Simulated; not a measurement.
# LaSi (Cmcm): a single-point run

Aim: a sound single-point run of LaSi (Cmcm). The structure is shown as the input types it.

Program: an electronic-structure code. Level of theory: DFT PBE, scalar-relativistic, plane waves, PAW. These are calculated values, not measurements.

1 further run of the same task is left out (it didn't finish).

## Step 1: Starting point

Symmetry: Cmcm, No. 63, orthorhombic system. The conventional cell has a = 4.587 Å, b = 13.464 Å, c = 6.639 Å, α = 90.00°, β = 90.00°, γ = 90.00°. Around La (site symmetry m2m) lie 6 Si at 3.17 to 3.23 Å. Around La (site symmetry m2m) lie 8 Si at 3.14 to 3.24 Å and 5 La at 3.60 to 3.79 Å. Around Si (site symmetry m) lie 2 Si at 2.48 to 2.60 Å and 7 La at 3.14 to 3.24 Å.

Coordinates:

```
La Si
1.0
     2.29330   -6.73219    0.00000
     2.29330    6.73219    0.00000
     0.00000    0.00000    6.63899
La Si
4 4
Direct
  0.27522 0.72478 0.25000
  0.72478 0.27522 0.75000
  0.55138 0.44862 0.25000
  0.44862 0.55138 0.75000
  0.09128 0.90872 0.93708
  0.90872 0.09128 0.06292
  0.90872 0.09128 0.43708
  0.09128 0.90872 0.56292
```

## Step 2: Input and run

Input file input.yaml:

```yaml
crystal:
  lattice:
    - [2.2932988327, -6.7321905657, 0.0]
    - [2.2932988327, 6.7321905657, 0.0]
    - [0.0, 0.0, 6.6389898985]
  atoms:
    - { symbol: La, position: [0.2752207989, 0.7247792011, 0.25] }
    - { symbol: La, position: [0.7247792011, 0.2752207989, 0.75] }
    - { symbol: La, position: [0.5513837945, 0.4486162055, 0.25] }
    - { symbol: La, position: [0.4486162055, 0.5513837945, 0.75] }
    - { symbol: Si, position: [0.0912828287, 0.9087171713, 0.9370757358] }
    - { symbol: Si, position: [0.9087171713, 0.0912828287, 0.0629242642] }
    - { symbol: Si, position: [0.9087171713, 0.0912828287, 0.4370757358] }
    - { symbol: Si, position: [0.0912828287, 0.9087171713, 0.5629242642] }
basis:
  ecutwfc: "50 eV"
  ecutrho_ratio: 4
kpoints:
  mp_grid: { grid: [8, 8, 4] }
hamiltonian:
  xc: pbe
scf:
  occupations: { method: gaussian, width: 0.05 }
  max_iter: 100
output:
  forces: true
  stress: true
```

On the command line:

```
$ dft run input.yaml --threads 4 --pin off --max-ram 8192MiB --backend cpu --events-out ev --progress --plain --runs-dir out
```

Q: Will this input give a usable result? If not, why, and what should change?

The program finished normally, with warnings (cutoff below recommended). Its log warns: «basis.ecutwfc = 50 eV is below the records' recommended 420 eV ...»

The suspect setting: basis.ecutwfc is 50 eV. The basis cutoff is far too low: the plane waves can't represent the orbitals near the cores. The potentials' recommended cutoff is 420 eV.

The test: set basis.ecutwfc to 420.

Timing: of two timed runs behind this (inputs of 8 atoms), the shorter needed 0.93 s of wall time and the longer 67 s, on 4 threads of Arm Neoverse V1. For example: PBE single point, 67 s. The hosts were shared with other jobs. The program was a development build.
